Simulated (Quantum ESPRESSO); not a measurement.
# LaN (P4/nmm) in Quantum ESPRESSO: notebook

The runs below take LaN through phonons, with LDA, PW91, AM05, WC, vdW-DF-cx.

Program: Quantum ESPRESSO 7.5. These are calculated values, not measurements. Logs are shortened: lines on timing, memory, paths and dates and some standing lists are left out, and cuts for length are marked.

## 1. Starting point

The structure is tetragonal, space group P4/nmm (No. 129). The conventional cell has a = 4.458 Å, b = 4.458 Å, c = 3.756 Å, α = 90.00°, β = 90.00°, γ = 90.00°. La (site symmetry 4mm) is surrounded by 4 N at 2.44 Å. N (site symmetry -4m2) is surrounded by 4 La at 2.44 Å.

The cell comes from a database or a generator and needn't be the stable form of this composition.

## 2. Phonons, LDA

pw.in

```
&CONTROL
  calculation = 'scf'
  prefix = 'pwscf'
  outdir = './tmp'
  pseudo_dir = './pseudo'
  tprnfor = .true.
  tstress = .true.
  disk_io = 'low'
/
&SYSTEM
  ibrav = 0
  celldm(1) = 8
  nat = 4
  ntyp = 2
  ecutwfc = 45
  ecutrho = 360
  nbnd = 24
  occupations = 'smearing'
  smearing = 'fd'
  degauss = 0.00367493
/
&ELECTRONS
  conv_thr = 8d-10
  electron_maxstep = 120
  mixing_beta = 0.5
/
ATOMIC_SPECIES
La   138.9055 la_lda_v1.uspp.F.UPF
N     14.0070 n_lda_v1.2.uspp.F.UPF
CELL_PARAMETERS alat
  1.0531644475940   0.0000000000000   0.0000000000000
  0.0000000000000   1.0531644475940   0.0000000000000
  0.0000000000000   0.0000000000000   0.8872521630302
ATOMIC_POSITIONS crystal
La     0.0000000000    0.5000000000    0.7385100000
La     0.5000000000    0.0000000000    0.2614900000
N      0.0000000000    0.0000000000    0.0000000000
N      0.5000000000    0.5000000000    0.0000000000
K_POINTS automatic
4 4 6 1 1 1
```

relax.in

```
&CONTROL
  calculation = 'vc-relax'
  prefix = 'pwscf'
  outdir = './tmp'
  pseudo_dir = './pseudo'
  tprnfor = .true.
  tstress = .true.
  disk_io = 'low'
  nstep = 40
  forc_conv_thr = 0.0001
  etot_conv_thr = 1d-06
/
&SYSTEM
  ibrav = 0
  celldm(1) = 8
  nat = 4
  ntyp = 2
  ecutwfc = 45
  ecutrho = 360
  nbnd = 24
  occupations = 'smearing'
  smearing = 'fd'
  degauss = 0.00367493
/
&ELECTRONS
  conv_thr = 8d-10
  electron_maxstep = 120
  mixing_beta = 0.5
/
&IONS
  ion_dynamics = 'bfgs'
/
&CELL
  cell_dynamics = 'bfgs'
  press = 0
  press_conv_thr = 0.2
/
ATOMIC_SPECIES
La   138.9055 la_lda_v1.uspp.F.UPF
N     14.0070 n_lda_v1.2.uspp.F.UPF
CELL_PARAMETERS alat
  1.0531644475940   0.0000000000000   0.0000000000000
  0.0000000000000   1.0531644475940   0.0000000000000
  0.0000000000000   0.0000000000000   0.8872521630302
ATOMIC_POSITIONS crystal
La     0.0000000000    0.5000000000    0.7385100000
La     0.5000000000    0.0000000000    0.2614900000
N      0.0000000000    0.0000000000    0.0000000000
N      0.5000000000    0.5000000000    0.0000000000
K_POINTS automatic
4 4 6 1 1 1
```

gamma.in

```
&CONTROL
  calculation = 'bands'
  prefix = 'pwscf'
  outdir = './tmp'
  pseudo_dir = './pseudo'
  disk_io = 'low'
  verbosity = 'high'
/
&SYSTEM
  ibrav = 0
  celldm(1) = 8
  nat = 4
  ntyp = 2
  ecutwfc = 45
  ecutrho = 360
  nbnd = 24
  occupations = 'smearing'
  smearing = 'fd'
  degauss = 0.00367493
/
&ELECTRONS
  conv_thr = 1d-08
  electron_maxstep = 120
  mixing_beta = 0.5
  diago_full_acc = .true.
  startingwfc = 'random'
/
ATOMIC_SPECIES
La   138.9055 la_lda_v1.uspp.F.UPF
N     14.0070 n_lda_v1.2.uspp.F.UPF
CELL_PARAMETERS alat
  1.0301299409130   0.0000000000000   0.0000000000000
  0.0000000000000   1.0301299409130   0.0000000000000
  0.0000000000000   0.0000000000000   0.8391319956027
ATOMIC_POSITIONS crystal
La     0.0000000000    0.5000000000    0.7158955946
La     0.5000000000    0.0000000000    0.2841044054
N      0.0000000000    0.0000000000    0.0000000000
N      0.5000000000    0.5000000000    0.0000000000
K_POINTS crystal
1
0.0 0.0 0.0 1
```

scf2.in

```
&CONTROL
  calculation = 'scf'
  prefix = 'pwscf'
  outdir = './tmp'
  pseudo_dir = './pseudo'
  tprnfor = .true.
  tstress = .true.
  disk_io = 'low'
/
&SYSTEM
  ibrav = 0
  celldm(1) = 8
  nat = 4
  ntyp = 2
  ecutwfc = 45
  ecutrho = 360
  nbnd = 24
  occupations = 'fixed'
/
&ELECTRONS
  conv_thr = 1d-13
  electron_maxstep = 120
  mixing_beta = 0.5
  startingpot = 'file'
/
ATOMIC_SPECIES
La   138.9055 la_lda_v1.uspp.F.UPF
N     14.0070 n_lda_v1.2.uspp.F.UPF
CELL_PARAMETERS alat
  1.0301299409130   0.0000000000000   0.0000000000000
  0.0000000000000   1.0301299409130   0.0000000000000
  0.0000000000000   0.0000000000000   0.8391319956027
ATOMIC_POSITIONS crystal
La     0.0000000000    0.5000000000    0.7158955946
La     0.5000000000    0.0000000000    0.2841044054
N      0.0000000000    0.0000000000    0.0000000000
N      0.5000000000    0.5000000000    0.0000000000
K_POINTS automatic
4 4 6 1 1 1
```

ph.in

```
phonons of LaN
&INPUTPH
  prefix = 'pwscf'
  outdir = './tmp'
  tr2_ph = 1d-18
  fildyn = 'dyn'
  niter_ph = 90
  alpha_mix(1) = 0.7
  epsil = True
/
0.0000000000 0.0000000000 0.0000000000
```

dynmat.in

```
&INPUT
  fildyn = 'dyn'
  asr = 'crystal'
  lperm = .true.
  filout = 'dynmat.disp'
  fileig = 'dynmat.eig'
/
```

dynmat_lo.in

```
&INPUT
  fildyn = 'dyn'
  asr = 'crystal'
  filout = 'dynmat_lo.disp'
  fileig = 'dynmat_lo.eig'
  q(1) = 0
  q(2) = 0
  q(3) = 1
/
```

Potentials or basis: GBRV 1.5 LDA.

On the command line:

```
$ OMP_NUM_THREADS=1 mpirun -n 4 pw.x -nk 2 -in pw.in > pw.out
$ OMP_NUM_THREADS=1 mpirun -n 4 pw.x -nk 2 -in relax.in > relax.out
$ OMP_NUM_THREADS=1 mpirun -n 4 pw.x -in gamma.in > gamma.out
$ OMP_NUM_THREADS=1 mpirun -n 4 pw.x -nk 2 -in scf2.in > scf2.out
$ OMP_NUM_THREADS=1 mpirun -n 4 ph.x -nk 2 -in ph.in > ph.out
$ OMP_NUM_THREADS=1 mpirun -n 1 dynmat.x -in dynmat.in > dynmat.out
$ OMP_NUM_THREADS=1 mpirun -n 1 dynmat.x -in dynmat_lo.in > dynmat_lo.out
```

pw.out:

```text
This program is part of the open-source Quantum ESPRESSO suite
     for quantum simulation of materials; please cite
[... 6 lines left out ...]
     using ibrav=0 with symmetry is DISCOURAGED, use correct ibrav instead

     K-points division:     npool     =       2
     Subspace diagonalization in iterative solution of the eigenvalue problem:
     a serial algorithm will be used

     --------------------
     sticks:   dense  smooth     PW     G-vecs:    dense   smooth      PW
     Min        1012     502    146                29048    10256    1606
     Max        1013     503    147                29051    10259    1607
     Sum        2025    1005    293                58099    20515    3213

     Using Slab Decomposition

     bravais-lattice index     =            0
     lattice parameter (alat)  =       8.0000  a.u.
     unit-cell volume          =     503.8594 (a.u.)^3
     number of atoms/cell      =            4
     number of atomic types    =            2
     number of electrons       =        32.00
     number of Kohn-Sham states=           24
     kinetic-energy cutoff     =      45.0000  Ry
     charge density cutoff     =     360.0000  Ry
     scf convergence threshold =      8.0E-10
     mixing beta               =       0.5000
     number of iterations used =            8  plain     mixing
     Exchange-correlation= SLA  PZ   NOGX NOGC
                           (   1   1   0   0   0   0   0)

     celldm(1)=   8.000000  celldm(2)=   0.000000  celldm(3)=   0.000000
     celldm(4)=   0.000000  celldm(5)=   0.000000  celldm(6)=   0.000000

     crystal axes: (cart. coord. in units of alat)
               a(1) = (   1.053164   0.000000   0.000000 )
               a(2) = (   0.000000   1.053164   0.000000 )
               a(3) = (   0.000000   0.000000   0.887252 )

     reciprocal axes: (cart. coord. in units 2 pi/alat)
               b(1) = (  0.949519  0.000000  0.000000 )
               b(2) = (  0.000000  0.949519  0.000000 )
               b(3) = (  0.000000  0.000000  1.127075 )

     PseudoPot. # 1 for La read from file:
     la_lda_v1.uspp.F.UPF
     Pseudo is Ultrasoft + core correction, Zval = 11.0
     Generated by new atomic code, or converted to UPF format
     Using radial grid of  995 points,  8 beta functions with:
                l(1) =   0
                l(2) =   0
                l(3) =   1
                l(4) =   1
                l(5) =   2
                l(6) =   2
                l(7) =   3
                l(8) =   3
     Q(r) pseudized with  8 coefficients,  rinner =    1.700   1.700   1.700
                                                       1.700   1.700   1.700
                                                       1.700

     PseudoPot. # 2 for N  read from file:
     n_lda_v1.2.uspp.F.UPF
     Pseudo is Ultrasoft + core correction, Zval =  5.0
     Generated by new atomic code, or converted to UPF format
     Using radial grid of  729 points,  4 beta functions with:
                l(1) =   0
                l(2) =   0
                l(3) =   1
                l(4) =   1
     Q(r) pseudized with  8 coefficients,  rinner =    0.900   0.900   0.900

     atomic species   valence    mass     pseudopotential
     La               11.00   138.90550     La( 1.00)
     N                 5.00    14.00700     N ( 1.00)

     16 Sym. Ops., with inversion, found ( 8 have fractional translation)

   Cartesian axes

     site n.     atom                  positions (alat units)
         1        La     tau(   1) = (   0.0000000   0.5265822   0.6552446  )
         2        La     tau(   2) = (   0.5265822   0.0000000   0.2320076  )
         3        N      tau(   3) = (   0.0000000   0.0000000   0.0000000  )
         4        N      tau(   4) = (   0.5265822   0.5265822   0.0000000  )

     number of k points=     9  Fermi-Dirac smearing, width (Ry)=  0.0037
                       cart. coord. in units 2pi/alat
        k(    1) = (   0.1186899   0.1186899   0.0939229), wk =   0.1666667
        k(    2) = (   0.1186899   0.1186899   0.2817688), wk =   0.1666667
        k(    3) = (   0.1186899   0.1186899   0.4696147), wk =   0.1666667
        k(    4) = (   0.1186899   0.3560697   0.0939229), wk =   0.3333333
        k(    5) = (   0.1186899   0.3560697   0.2817688), wk =   0.3333333
        k(    6) = (   0.1186899   0.3560697   0.4696147), wk =   0.3333333
        k(    7) = (   0.3560697   0.3560697   0.0939229), wk =   0.1666667
        k(    8) = (   0.3560697   0.3560697   0.2817688), wk =   0.1666667
        k(    9) = (   0.3560697   0.3560697   0.4696147), wk =   0.1666667

     Dense  grid:    58099 G-vectors     FFT dimensions: (  54,  54,  45)

     Smooth grid:    20515 G-vectors     FFT dimensions: (  36,  36,  32)

     Check: negative core charge=   -0.000001

     Initial potential from superposition of free atoms

     starting charge      31.9427, renormalised to      32.0000

     negative rho (up, down):  1.653E-01 0.000E+00
     Starting wfcs are   48 randomized atomic wfcs

     Self-consistent Calculation

     iteration #  1     ecut=    45.00 Ry     beta= 0.50
     Davidson diagonalization with overlap
     ethr =  1.00E-02,  avg # of iterations =  2.0

     negative rho (up, down):  1.589E-01 0.000E+00

     total energy              =    -244.22220848 Ry
     estimated scf accuracy    <       2.00060092 Ry

     iteration #  2     ecut=    45.00 Ry     beta= 0.50
     Davidson diagonalization with overlap
     ethr =  6.25E-03,  avg # of iterations =  4.6

     negative rho (up, down):  1.125E-01 0.000E+00

     total energy              =    -244.50951403 Ry
     estimated scf accuracy    <       3.51502999 Ry
[... 34 lines left out ...]
     total energy              =    -245.10438318 Ry
     estimated scf accuracy    <       0.00657968 Ry

     iteration #  7     ecut=    45.00 Ry     beta= 0.50
     Davidson diagonalization with overlap
     ethr =  2.06E-05,  avg # of iterations =  2.3

     negative rho (up, down):  1.081E-01 0.000E+00

     total energy              =    -245.10484034 Ry
     estimated scf accuracy    <       0.00086915 Ry

     iteration #  8     ecut=    45.00 Ry     beta= 0.50
     Davidson diagonalization with overlap
     c_bands:  1 eigenvalues not converged
     ethr =  2.72E-06,  avg # of iterations = 12.6

     negative rho (up, down):  1.084E-01 0.000E+00

     total energy              =    -245.10535754 Ry
     estimated scf accuracy    <       0.00071576 Ry

     iteration #  9     ecut=    45.00 Ry     beta= 0.50
     Davidson diagonalization with overlap
     ethr =  2.24E-06,  avg # of iterations =  1.4

     negative rho (up, down):  1.087E-01 0.000E+00

     total energy              =    -245.10528507 Ry
     estimated scf accuracy    <       0.00028327 Ry

     iteration # 10     ecut=    45.00 Ry     beta= 0.50
     Davidson diagonalization with overlap
     ethr =  8.85E-07,  avg # of iterations =  2.6
[... 42 lines left out ...]
     iteration # 15     ecut=    45.00 Ry     beta= 0.50
     Davidson diagonalization with overlap
     ethr =  5.95E-11,  avg # of iterations =  1.0

     negative rho (up, down):  1.087E-01 0.000E+00

     total energy              =    -245.10534848 Ry
     estimated scf accuracy    <          8.4E-09 Ry

     iteration # 16     ecut=    45.00 Ry     beta= 0.50
     Davidson diagonalization with overlap
     ethr =  2.63E-11,  avg # of iterations =  3.0

     negative rho (up, down):  1.087E-01 0.000E+00

     End of self-consistent calculation

          k = 0.1187 0.1187 0.0939 (  2569 PWs)   bands (ev):

   -19.6666 -19.3376  -4.1535  -3.8979  -3.6749  -3.1143  -2.7183  -2.7047
     0.0985   0.8538   9.0429  10.0635  10.3521  10.5297  10.6851  11.5604
    13.7048  13.8752  14.4287  14.5592  14.8607  15.2370  15.3648  15.3687

          k = 0.1187 0.1187 0.2818 (  2557 PWs)   bands (ev):

   -19.5942 -19.3512  -4.2513  -3.9478  -3.5993  -3.3197  -2.8750  -2.8435
     0.1712   1.0222   8.9607   9.3256  10.0119  10.2857  10.6551  11.1351
    14.0626  14.3233  14.9646  15.0745  15.2903  15.3533  15.4481  15.5177

          k = 0.1187 0.1187 0.4696 (  2560 PWs)   bands (ev):

   -19.4881 -19.3980  -4.5387  -3.8647  -3.6110  -3.1807  -3.1644  -2.9809
     0.2467   1.1547   8.5797   8.8692   9.8979  10.0166  10.3839  10.7449
    14.5058  14.9983  15.0679  15.3891  15.3985  15.5960  15.6140  15.7644
[... 25 lines left out ...]
          k = 0.3561 0.3561 0.2818 (  2577 PWs)   bands (ev):

   -19.4720 -19.4300  -4.7545  -4.7506  -3.6193  -3.3114  -2.9345  -2.8753
     1.7588   1.8806   9.2056   9.5814   9.7638  10.4100  10.6225  11.3105
    14.1124  14.2752  14.6432  14.7924  15.1972  15.3050  15.4940  15.4948

          k = 0.3561 0.3561 0.4696 (  2571 PWs)   bands (ev):

   -19.4283 -19.4127  -4.6188  -4.3717  -3.9587  -3.4839  -3.3412  -3.1239
     1.7596   1.8241   9.1786   9.6521  10.0082  10.3783  10.7945  11.2257
    14.4243  14.5557  14.5598  15.0472  15.3420  15.3894  15.4021  15.4709

     the Fermi energy is    12.5466 ev

!    total energy              =    -245.10534849 Ry
     estimated scf accuracy    <          5.0E-11 Ry
     smearing contrib. (-TS)   =      -0.00000000 Ry
     internal energy E=F+TS    =    -245.10534849 Ry

     The total energy is F=E-TS. E is the sum of the following terms:
     one-electron contribution =      -2.42493589 Ry
     hartree contribution      =      20.89033900 Ry
     xc contribution           =    -108.64936725 Ry
     ewald contribution        =    -154.92138435 Ry

     convergence has been achieved in  16 iterations

     negative rho (up, down):  1.087E-01 0.000E+00

     Forces acting on atoms (cartesian axes, Ry/au):

     atom    1 type  1   force =     0.00000000    0.00000000    0.00913394
     atom    2 type  1   force =     0.00000000    0.00000000   -0.00913394
     atom    3 type  2   force =     0.00000000    0.00000000    0.00000000
     atom    4 type  2   force =     0.00000000    0.00000000    0.00000000

     Total force =     0.012917     Total SCF correction =     0.000000

     Computing stress (Cartesian axis) and pressure

     negative rho (up, down):  1.087E-01 0.000E+00
          total   stress  (Ry/bohr**3)                   (kbar)     P=      -62.13
  -0.00045883   0.00000000   0.00000000          -67.50        0.00        0.00
   0.00000000  -0.00045883   0.00000000            0.00      -67.50        0.00
   0.00000000   0.00000000  -0.00034939            0.00        0.00      -51.40

=------------------------------------------------------------------------------=
   JOB DONE.
=------------------------------------------------------------------------------=
```

It took 3.8 min on 4 MPI ranks of Intel Xeon 6975P-C (Granite Rapids), shared host; peak memory 0.84 GiB.

What came out:

```
Free energy                                             : -3334.9499 eV
Relaxed volume                                          : 16.89 Å³/atom
Relaxed cell                                            : a = 4.361 Å, b = 4.361 Å, c = 3.552 Å, α = 90.00°, β = 90.00°, γ = 90.00°
Space group after relaxing (to 0.05 Å)                  : P4/nmm (No. 129)
Pressure after relaxing                                 : 0.0 GPa
Electronic dielectric tensor (diagonal)                 : 11.39, 11.39, 8.21
Born charges (mean of the diagonal)                     : La +4.13; N -4.22 e
Highest phonon frequency at Γ, LO-TO splitting left out : 433 cm⁻¹
Static dielectric tensor (diagonal)                     : 45.22, 45.22, 16.21
```

Step by step:
| step | energy change (eV) | largest force (eV/Å) | pressure (GPa) | volume (Å³) |
| --- | --- | --- | --- | --- |
| 1 | 0.0000 | 0.2348 | -6.21 | 74.66 |
| 2 | -0.0648 | 0.2033 | -2.48 | 72.32 |
| 3 | -0.0814 | 0.4152 | -0.13 | 70.72 |
| 4 | -0.0910 | 0.4062 | 0.51 | 69.92 |
| 5 | -0.1030 | 0.3188 | 0.78 | 69.12 |
| 6 | -0.1158 | 0.1488 | 0.76 | 68.18 |
| 7 | -0.1218 | 0.0271 | 0.38 | 67.49 |
| 8 | -0.1230 | 0.0540 | 0.07 | 67.51 |
| 9 | -0.1238 | 0.0410 | -0.15 | 67.58 |
| 10 | -0.1239 | 0.0162 | -0.10 | 67.58 |
| 11 | -0.1239 | 0.0011 | -0.01 | 67.57 |
| 12 | -0.1239 | 0.0000 | 0.00 | 67.56 |

Final structure:
```cif
data_structure
_symmetry_space_group_name_H-M 'P 1'
_symmetry_Int_Tables_number 1
_cell_length_a 4.3610
_cell_length_b 4.3610
_cell_length_c 3.5524
_cell_angle_alpha 90.000
_cell_angle_beta 90.000
_cell_angle_gamma 90.000
_cell_volume 67.56
loop_
_atom_site_label
_atom_site_type_symbol
_atom_site_fract_x
_atom_site_fract_y
_atom_site_fract_z
_atom_site_occupancy
La1 La 0.00000 0.50000 0.71590 1
La2 La 0.50000 0.00000 0.28410 1
N1 N 0.00000 0.00000 0.00000 1
N2 N 0.50000 0.50000 0.00000 1
```

Phonon frequencies in cm⁻¹ (negative: imaginary):
| q point | frequencies |
| --- | --- |
| (0.000, 0.000, 0.000) | -6 -6 -6 159 159 161 232 281 281 341 433 433 |

Electronic dielectric tensor:
```
11.39  0.00  0.00
 0.00 11.39  0.00
 0.00  0.00  8.21
```

Born effective charge tensors (e):
atom 1, La
```
4.77 0.00 0.00
0.00 4.77 0.00
0.00 0.00 2.85
```
atom 2, La
```
4.77 0.00 0.00
0.00 4.77 0.00
0.00 0.00 2.85
```
atom 3, N
```
-4.91  0.00  0.00
 0.00 -4.91  0.00
 0.00  0.00 -2.86
```
atom 4, N
```
-4.91  0.00  0.00
 0.00 -4.91  0.00
 0.00  0.00 -2.86
```

Optical modes at Γ, degenerate ones joined, polar ones without the macroscopic field:
| cm⁻¹ | components | symmetry | active in | IR intensity, summed ((D/Å)²/amu) |
| --- | --- | --- | --- | --- |
| 159 | 2 | Eg | Raman | 0.00 |
| 161 | 1 | A1g | Raman | 0.00 |
| 232 | 1 | B1g | Raman | 0.00 |
| 281 | 2 | Eu | IR | 169.78 |
| 341 | 1 | A2u | IR | 29.55 |
| 433 | 2 | Eg | Raman | 0.00 |

Zone-centre frequencies without and with the macroscopic field along z (cm⁻¹):
|  | optical modes in rising order |
| --- | --- |
| without | 159 159 161 232 281 281 341 433 433 |
| with the field | 159 159 161 232 281 281 433 433 480 |

Static dielectric tensor, electrons and zone-centre modes:
```
45.22  0.00  0.00
 0.00 45.22  0.00
 0.00  0.00 16.21
```

Caveat: the mesh is thin for the dielectric tensor, Born charges and intensities, which usually come out too large; the Born charges break their sum rule by 0.18 e, a sign of too thin a mesh. Spin-orbit coupling is left out, which matters for the levels of La.

[end of part 1 of 4]
